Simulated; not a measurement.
Band structure of YbInCu4

```yaml
crystal:
  lattice:
    - [0.00000, 3.57875, 3.57875]
    - [3.57875, 0.00000, 3.57875]
    - [3.57875, 3.57875, 0.00000]
  atoms:
    - { symbol: Yb, position: [0.75000, 0.75000, 0.75000] }
    - { symbol: In, position: [0.00000, 0.00000, 0.00000] }
    - { symbol: Cu, position: [0.37460, 0.87620, 0.37460] }
    - { symbol: Cu, position: [0.37460, 0.37460, 0.87620] }
    - { symbol: Cu, position: [0.37460, 0.37460, 0.37460] }
    - { symbol: Cu, position: [0.87620, 0.37460, 0.37460] }
```

Atoms are numbered in the order listed.

The cell is COD entry 1527667, as deposited and not checked against the literature; nothing was relaxed.

Semilocal functionals without a Hubbard term describe localised f shells poorly; where the shell is localised, the real material differs.

Spin–orbit coupling is left out, though it moves levels of the heavy atoms by tenths of an eV or more.

These are results of an electronic-structure code, DFT, PBE, all-electron LAPW, scalar-relativistic, not measurements.

The runs use a Γ-centred 7×7×7 k mesh, Fermi–Dirac smearing of 0.05 eV, basis error target 1 meV/atom, no spin polarisation.

Points in fractions of the reciprocal vectors of this cell: Γ (0, 0, 0), X (-0.5, -0.5, 0), U (-0.375, -0.375, 0.25), K (-0.375, 0, 0.375), L (0, 0, 0.5), W (-0.5, -0.25, 0.25). The path joins them by straight lines in the order Γ–X–U–K–Γ–L–W–X; legs that retrace an earlier one aren't tabulated. Energies are in eV from the Fermi level.

**Question.** Metal or insulator at this level of theory?

**Answer.** No gap opens: metallic or semimetallic.

**Question.** Tabulate bands 67 to 72, counted from the lowest band of the run, along the path.

**Answer.** 
```
k (1/Å)  point  band 67  band 68  band 69  band 70  band 71  band 72
   0.00      Γ    -0.28    -0.28    -0.02     1.03     1.03     1.49
   0.22           -0.27    -0.27    -0.18     1.16     1.29     1.90
   0.44           -0.32    -0.26    -0.26     0.95     1.92     3.20
   0.66           -0.34    -0.26    -0.26     0.17     2.64     3.50
   0.88      X    -0.34    -0.27    -0.27    -0.16     3.01     3.40
   0.96           -0.34    -0.30    -0.26     0.15     3.01     3.34
   1.03           -0.34    -0.30    -0.26     0.65     3.00     3.15
   1.11           -0.34    -0.30    -0.25     1.19     2.87     3.02
   1.19      U    -0.34    -0.28    -0.24     1.71     2.56     3.03
   1.32           -0.34    -0.30     0.06     1.97     2.15     2.87
   1.46           -0.34    -0.31     0.45     1.64     2.42     2.53
   1.59           -0.34    -0.30     0.06     1.97     2.15     2.87
   1.73      K    -0.34    -0.28    -0.24     1.71     2.56     3.03
   1.96           -0.34    -0.22    -0.12     1.67     2.52     2.59
   2.19           -0.33    -0.26     0.25     1.15     1.78     2.36
   2.42           -0.29    -0.28     0.04     1.01     1.27     1.83
   2.66      Γ    -0.28    -0.28    -0.02     1.03     1.03     1.49
   2.85           -0.28    -0.28     0.01     1.08     1.08     1.73
   3.04           -0.26    -0.26    -0.02     1.21     1.21     2.22
   3.23           -0.21    -0.21    -0.03     1.41     1.41     1.75
   3.42      L    -0.17    -0.17    -0.02     1.49     1.55     1.55
   3.57           -0.30    -0.21     0.12     1.28     1.74     2.36
   3.73           -0.34    -0.29     0.22     1.49     2.41     2.78
   3.88           -0.34    -0.31     0.45     1.64     2.42     2.53
   4.04      W    -0.34    -0.31     0.58     1.76     2.27     2.39
   4.15           -0.34    -0.31     0.31     1.72     2.11     2.75
   4.26           -0.34    -0.31    -0.06     1.02     2.72     2.95
   4.37           -0.34    -0.31    -0.23     0.33     3.00     3.21
   4.48      X    -0.34    -0.27    -0.27    -0.16     3.01     3.40
```

Time and hardware: the run behind this (6 atoms in its input) needed 2.9 min (wall time) on 2 threads (processor not recorded). The program was a development build.
